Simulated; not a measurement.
Density of states of CsHgBr3 (Pm-3m, a = 5.534 Å, b = 5.534 Å, c = 5.534 Å, α = 90.00°, β = 90.00°, γ = 90.00°), in states per eV and primitive cell, averaged over bins of 0.4 eV. Theory: DFT PBEsol, scalar-relativistic, plane waves, PAW.

Plane waves to 420 eV, a k mesh through Γ of 6×6×6 on the computed 5-atom cell and Gaussian smearing (0.10 eV); no spin polarisation.

The cell is relaxed at this level. The states (both spins) are summed by tetrahedra on a 9×9×9 mesh at the self-consistent density. Energies are bin centres; the table starts no lower than −8 eV and ends at 6 eV, or lower where the solved bands end.

It is a metal at this level.

```tsv
E − E_F (eV)	total	Br 4p	Hg 5d	Cs 5p	Hg 6s	Cs 6s
-6.95	15.00	0.32	0.17	14.46	0.00	0.02
-6.55	5.33	0.96	4.12	0.07	0.14	0.00
-6.15	5.28	0.68	4.33	0.04	0.16	0.01
-5.75	14.95	0.59	14.00	0.14	0.13	0.00
-5.35	0.64	0.34	0.07	0.00	0.21	0.00
-4.95	0.92	0.46	0.13	0.00	0.28	0.00
-4.55	1.41	0.66	0.24	0.00	0.41	0.00
-4.15	0.95	0.52	0.10	0.00	0.26	0.00
-3.75	0.45	0.28	0.04	0.00	0.10	0.00
-3.35	0.88	0.81	0.01	0.01	0.02	0.00
-2.95	2.22	2.01	0.09	0.01	0.03	0.00
-2.55	1.88	1.58	0.13	0.01	0.06	0.02
-2.15	5.91	5.01	0.29	0.04	0.08	0.34
-1.75	8.15	7.48	0.26	0.13	0.10	0.03
-1.35	9.52	9.21	0.16	0.02	0.02	0.00
-0.95	8.26	7.97	0.16	0.02	0.03	0.00
-0.55	2.23	1.96	0.20	0.00	0.03	0.00
-0.15	1.17	0.94	0.16	0.00	0.05	0.00
0.25	0.16	0.07	0.00	0.00	0.08	0.00
0.65	0.23	0.10	0.00	0.00	0.11	0.00
1.05	0.30	0.12	0.00	0.00	0.14	0.00
1.45	0.41	0.17	0.01	0.00	0.19	0.00
1.85	0.57	0.23	0.01	0.00	0.26	0.00
2.25	0.89	0.38	0.02	0.00	0.40	0.00
2.65	0.86	0.34	0.01	0.00	0.39	0.00
3.05	0.67	0.25	0.01	0.00	0.31	0.00
3.45	0.54	0.20	0.01	0.00	0.24	0.00
3.85	0.18	0.05	0.00	0.00	0.07	0.00
4.25	0.05	0.00	0.00	0.00	0.01	0.02
4.65	0.36	0.01	0.00	0.00	0.01	0.15
5.05	1.18	0.04	0.00	0.00	0.01	0.30
5.45	3.13	0.12	0.00	0.00	0.04	0.68
```

The columns after the total are the main Löwdin projections on the occupied valence shells of the potentials; 1 other is left out. The rest of the total lies in those, in shells that are empty in the free atom, which aren't projected, and between the atoms.

Spin-orbit coupling is left out, which matters for the bands of heavy elements.

Symmetry holds off the tilts and polar distortions that many cubic perovskites undergo. Closed-shell ions balance this formula, so the missing gap can be the error of a semilocal functional.

Cost: 1 run of about 0.85 core-minutes, on Arm Neoverse V2 (shared hosts).